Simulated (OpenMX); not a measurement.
# PtS (P4_2/mmc) in OpenMX: notebook, part 2 of 2

OpenMX 3.8.5. Earlier steps stand in the parts before.

## 4. Single point, PBE

This run uses another cell than the first one, of 17.93 Å³/atom, 1.091 times its volume.

Input file PtS.dat:

```
System.CurrrentDirectory             ./
System.Name                          PtS
DATA.PATH                            ./DFT_DATA13
level.of.stdout                      1
level.of.fileout                     0
Species.Number                       2
<Definition.of.Atomic.Species
  Pt  Pt7.0-s3p2d2f1         Pt_PBE13
  S   S7.0-s2p2d1f1          S_PBE13
Definition.of.Atomic.Species>

Atoms.Number                         4
Atoms.SpeciesAndCoordinates.Unit     FRAC
<Atoms.SpeciesAndCoordinates
    1  Pt    0.0000000000    0.5000000000    0.0000000000   8.000  8.000
    2  Pt    0.5000000000    0.0000000000    0.5000000000   8.000  8.000
    3  S     0.0000000000    0.0000000000    0.2500000000   3.000  3.000
    4  S     0.0000000000    0.0000000000    0.7500000000   3.000  3.000
Atoms.SpeciesAndCoordinates>

Atoms.UnitVectors.Unit               Ang
<Atoms.UnitVectors
     3.4472334847    0.0000000000    0.0000000000
     0.0000000000    3.4472334847    0.0000000000
     0.0000000000    0.0000000000    6.0336311367
Atoms.UnitVectors>

scf.XcType                           GGA-PBE
scf.SpinPolarization                 off
scf.ElectronicTemperature            580.226
scf.energycutoff                     400.0
scf.maxIter                          100
scf.EigenvalueSolver                 band
scf.Kgrid                            7 7 5
scf.Mixing.Type                      rmm-diisk
scf.Init.Mixing.Weight               0.05
scf.Min.Mixing.Weight                0.001
scf.Max.Mixing.Weight                0.3
scf.Mixing.History                   25
scf.Mixing.StartPulay                8
scf.criterion                        1.0e-8
scf.stress.tensor                    on
MD.Type                              nomd
```

Potentials or basis: OpenMX 2013 PBE set, Pt7.0-s3p2d2f1, S7.0-s2p2d1f1, grid cutoff 400 Ry.

Run with:

```bash
openmx PtS.dat -nt 1 > PtS.std
```

PtS.out:

```text
Required cutoff energy (Ryd) for 3D-grids = 400.0000
      Used cutoff energy (Ryd) for 3D-grids = 410.2601, 410.2601, 393.5587
  Num. of grids of a-, b-, and c-axes = 42, 42, 72

  Num.Grid1.    42
  Num.Grid2.    42
  Num.Grid3.    72

  Cell_Volume =    483.856592686907 (Bohr^3)
  GridVol     =      0.003809654452 (Bohr^3)
  Cell vectors (bohr) of the grid cell (gtv)
    gtv_a =  0.155103016779,  0.000000000000,  0.000000000000
    gtv_b =  0.000000000000,  0.155103016779,  0.000000000000
    gtv_c =  0.000000000000,  0.000000000000,  0.158359855063
    |gtv_a| =  0.155103016779
    |gtv_b| =  0.155103016779
    |gtv_c| =  0.158359855063

***********************************************************

***********************************************************
                  SCF history at MD= 1
***********************************************************

   SCF=   1  NormRD=  1.000000000000  Uele= -36.107915224942
   SCF=   2  NormRD=  2.429697778835  Uele= -36.305813198504
   SCF=   3  NormRD=  2.398087216677  Uele= -36.325779889157
   SCF=   4  NormRD=  1.293147313498  Uele= -37.091977323570
[... 192 lines left out ...]
  s           1    0.000129203  0.000129203   0.000258405   0.000000000
   sum over m      0.000129203  0.000129203   0.000258405   0.000000000
  s           2   -0.002284177 -0.002284177  -0.004568353   0.000000000
   sum over m     -0.002284177 -0.002284177  -0.004568353   0.000000000
   sum over m+mul  0.266457965  0.266457965   0.532915930   0.000000000
  px          0    0.995900248  0.995900248   1.991800496   0.000000000
  py          0    0.997808673  0.997808673   1.995617346   0.000000000
  pz          0    0.997063882  0.997063882   1.994127764   0.000000000
   sum over m      2.990772803  2.990772803   5.981545606   0.000000000
  px          1    0.057284839  0.057284839   0.114569677   0.000000000
  py          1    0.115503890  0.115503890   0.231007781   0.000000000
  pz          1    0.117052650  0.117052650   0.234105300   0.000000000
[... 118 lines left out ...]
  dxz         0    0.044362578  0.044362578   0.088725155   0.000000000
  dyz         0    0.044362577  0.044362577   0.088725153   0.000000000
   sum over m      0.206073506  0.206073506   0.412147011   0.000000000
   sum over m+mul  0.206073506  0.206073506   0.412147011   0.000000000
  f5z^2-3r^2  0   -0.022838314 -0.022838314  -0.045676628   0.000000000
  f5xz^2-xr^2 0   -0.007252325 -0.007252325  -0.014504649   0.000000000
  f5yz^2-yr^2 0   -0.007252311 -0.007252311  -0.014504621   0.000000000
  fzx^2-zy^2  0    0.001951613  0.001951613   0.003903226   0.000000000
  fxyz        0    0.005203611  0.005203611   0.010407222   0.000000000
  fx^3-3*xy^2 0   -0.004628998 -0.004628998  -0.009257997   0.000000000
  f3yx^2-y^3  0   -0.004628972 -0.004628972  -0.009257944   0.000000000
   sum over m     -0.039445695 -0.039445695  -0.078891391   0.000000000
   sum over m+mul -0.039445695 -0.039445695  -0.078891391   0.000000000

***********************************************************
       xyz-coordinates (Ang) and forces (Hartree/Bohr)
***********************************************************

<coordinates.forces
  4
    1    Pt     0.00000   1.72362   0.00000  -0.000000000016  0.000000000000  0.000000000010
    2    Pt     1.72362   0.00000   3.01682  -0.000000000076 -0.000000000000 -0.000000000010
    3     S     0.00000   0.00000   1.50841   0.000000001776  0.000000002820 -0.000000047659
    4     S     0.00000   0.00000   4.52522  -0.000000001685 -0.000000002820  0.000000047659
coordinates.forces>

***********************************************************
       Fractional coordinates of the final structure
***********************************************************

     1     Pt     0.00000000000000   0.50000000000000   0.00000000000000
     2     Pt     0.50000000000000   0.00000000000000   0.50000000000000
     3      S     0.00000000000000   0.00000000000000   0.25000000000000
     4      S     0.00000000000000   0.00000000000000   0.75000000000000
```

Results:

- Free energy: -5556.7874 eV
- Pressure: 12.3 GPa
- Band gap on the k mesh: 0.49 eV, direct
- Mulliken charges: Pt +0.23; S -0.23 e

Caveat: Mulliken charges move with the basis; spin-orbit coupling is left out, which moves the levels of the heavy elements; an odd mesh through Γ misses points on the zone boundary, where band edges often lie; the basis of atomic orbitals isn't converged, which shifts pressures, moduli and gaps.

## 5. Summary

| cell | gap on the mesh (eV) | pressure (GPa) |
| --- | --- | --- |
| P4_2/mmc, 16.43 Å³/atom | 0.86 | 33.0 |
| P4_2/mmc, 17.18 Å³/atom | 0.72 | 21.4 |
| P4_2/mmc, 17.93 Å³/atom | 0.49 | 12.3 |

Alike in all rows: task single point; level PBE; potentials or basis OpenMX 2013 PBE set, Pt7.0-s3p2d2f1, S7.0-s2p2d1f1, grid cutoff 400 Ry; no spin polarisation; k mesh 7 × 7 × 5; smearing fermi-dirac 0.05 eV.

Caveats: spin-orbit coupling is left out, which moves the levels of the heavy elements; an odd mesh through Γ misses points on the zone boundary, where band edges often lie; the basis of atomic orbitals isn't converged, which shifts pressures, moduli and gaps.

Absolute energies hang on the potentials; compare differences alone.
